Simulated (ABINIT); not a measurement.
Crystal: LiO.

```xyz
2
Lattice="2.6716 0.0000 0.0000 0.0000 2.6716 0.0000 0.0000 0.0000 2.1319" Properties=species:S:1:pos:R:3 pbc="T T T"
O     1.3358    1.3358    1.0659
Li    0.0000    0.0000    0.0000
```

The cell comes from a database or a generator and needn't be the stable form of this composition.

```yaml
Program: ABINIT 10.8.3 (patched build)
Task: relaxation of cell and atoms
Functional: PBE
Dispersion: D3(BJ)
Potentials_or_basis: JTH PAW PBE v2.0
Cutoff: 626 eV
k_mesh: 10 × 10 × 12
Occupations: fermi-dirac, width 0.05 eV
Spin: no spin polarisation
```

At the start: pressure -5.8 GPa; volume 7.61 Å³/atom.

Problem. Where does the relaxation end?

Solution. Over 7 steps the energy falls by 16.9 meV/atom and the volume is 7.10 Å³/atom (-6.7 %); space group P4/mmm (No. 123, to 0.05 Å).

The path:
```tsv
step	energy change (eV)	largest force (eV/Å)	pressure (GPa)	volume (Å³)
1	0.0000	0.0000	-5.79	15.22
2	-0.0107	0.0000	-4.41	14.95
3	-0.0295	0.0000	2.66	13.88
4	-0.0318	0.0000	-0.55	14.28
5	-0.0336	0.0000	0.06	14.19
6	-0.0337	0.0000	0.06	14.19
7	-0.0337	0.0000	0.02	14.20
```

Final structure:
```
O Li
1.0
     2.65481    0.00000    0.00000
     0.00000    2.65481    0.00000
     0.00000    0.00000    2.01420
O Li
1 1
Direct
  0.50000 0.50000 0.50000
  0.00000 0.00000 0.00000
```

Caveat: an odd number of electrons without spin polarisation forces a metal; a magnetic or distorted state may lie lower; pairwise dispersion overbinds metals, which lowers pressure and volume.

Cost: a run of the PBE+D3(BJ) cell relaxation behind this (2 atoms in its input) took 1.8 min of wall time on one thread of Arm Neoverse V1. Launch command: `abinit run.abi > log 2>&1`. The host was shared with other jobs, which can slow a run.
